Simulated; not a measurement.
# InF3 (R-3c): zone-centre phonons and dielectric response

Perturbation theory with PBEsol on the PBEsol cell, ground state and force constants on a 6×6×6 mesh. Spin-unpolarised throughout; all numbers are computed.

The symmetry is R-3c (No. 167, trigonal); a = 5.419 Å, c = 14.461 Å in the conventional setting, 15.32 Å³ an atom. In is surrounded by 6 F at 2.08 Å; F is surrounded by 2 In at 2.08 Å.

Space group R-3c:H (No. 167). a = 5.419 Å, b = 5.419 Å, c = 14.461 Å, α = 90.00°, β = 90.00°, γ = 120.00°
```
atom  site  symmetry       x       y       z
  In    6b       -3.  0.0000  0.0000  0.0000
   F   18e        .2  0.6207  0.0000  0.2500
```

Optical modes without the longitudinal term:

| ω (cm⁻¹) | degeneracy | IR intensity, summed over the level ((D/Å)²/amu) |
| --- | --- | --- |
| 102 | 2 | 0.00 |
| 116 | 2 | 1.53 |
| 146 | 1 | 4.53 |
| 147 | 2 | 3.40 |
| 148 | 1 | 0.00 |
| 200 | 1 | 0.00 |
| 210 | 1 | 0.00 |
| 252 | 2 | 0.00 |
| 285 | 2 | 5.93 |
| 290 | 1 | 0.00 |
| 397 | 2 | 0.00 |
| 499 | 1 | 11.50 |
| 505 | 2 | 18.46 |
| 584 | 1 | 0.00 |

All optical modes at Γ are real, from 102 to 584 cm⁻¹ without the longitudinal term; this says nothing of other wave vectors. With the long-range field the highest mode reaches 586 cm⁻¹. Of the real levels 6 are infrared active, the strongest at 505 cm⁻¹.

The clamped-ion dielectric constant comes out as 2.34 along x and y, 2.38 along z. With the ions relaxed, ε⁰ is 6.0 along x and y, 6.9 along z. Born charges, averaged over directions: In +3.26, F -1.09 e.

For comparison, on the r2SCAN cell the mean ε∞ is 2.23 with r2SCAN (ground state on 6×6×6; least gap 5.13 eV), 2.35 with PBE (ground state on 6×6×6; least gap 4.33 eV).

Spin-orbit coupling is left out, which matters wherever the heavy atoms make up the band edges.

Cost: 8 timed runs behind this took 4.3 s to 3.2 min of wall time each (median 40 s), on 4 threads of Arm Neoverse V1. Among them: PBE band structure (8 atoms), 4.3 s; r2SCAN single point (8 atoms), 6.7 s; PBEsol relaxation (8 atoms), 23 s; PBE relaxation (8 atoms), 27 s; r2SCAN relaxation (8 atoms), 53 s; PBEsol phonon run, 3.2 min. Launch command: `dft run input.yaml --threads 4 --pin off --max-ram 7372MiB --backend cpu --events-out ev --progress --plain --runs-dir out`. This isn't a like-for-like benchmark. The hosts were shared, and the program was a development build.
